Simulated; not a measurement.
GdIn3: the effect of functional

Crystal: GdIn3.

```
Gd In
1.0
     4.63934    0.00000    0.00000
     0.00000    4.63934    0.00000
     0.00000    0.00000    4.63934
Gd In
1 3
Direct
  0.00000 0.00000 0.00000
  0.50000 0.50000 0.00000
  0.00000 0.50000 0.50000
  0.50000 0.00000 0.50000
```

The cell comes from a database or a generator and needn't be the stable form of this composition.

Alike in all runs:

```yaml
Program: an electronic-structure code
Task: band structure
Potentials_or_basis: all-electron LAPW, scalar-relativistic
Cutoff: 170 eV (chosen from the basis error)
Basis_error_allowed: 0.002 eV/atom
k_mesh: 6 × 6 × 6
Occupations: fermi-dirac, width 0.05 eV
Spin: collinear spin, ferromagnetic start
Starting_moments: "[7.0, 0.0, 0.0, 0.0] μB"
```

Q: One run gave: pressure -4.2 GPa; moment 7.00 μB. Which functional did it use?
A. PBEsol
B. r2SCAN
C. LDA

A: C.

```tsv
functional	pressure (GPa)	moment (μB)
PBEsol	-2.1	7.02
LDA	-4.2	7.00
r2SCAN	-0.2	7.06
```

Caveats: an open f shell can end in a state above the lowest.

Wall-clock times with 4 atoms in the input: PBEsol band structure, 80 s; LDA band structure, 81 s; r2SCAN band structure, 2.4 min. They ran on 4 threads of Intel Xeon at 2.5 GHz (Skylake/Cascade Lake). The times give a sense of scale, and aren't a controlled comparison. The hosts were shared with other jobs. The program was a development build.
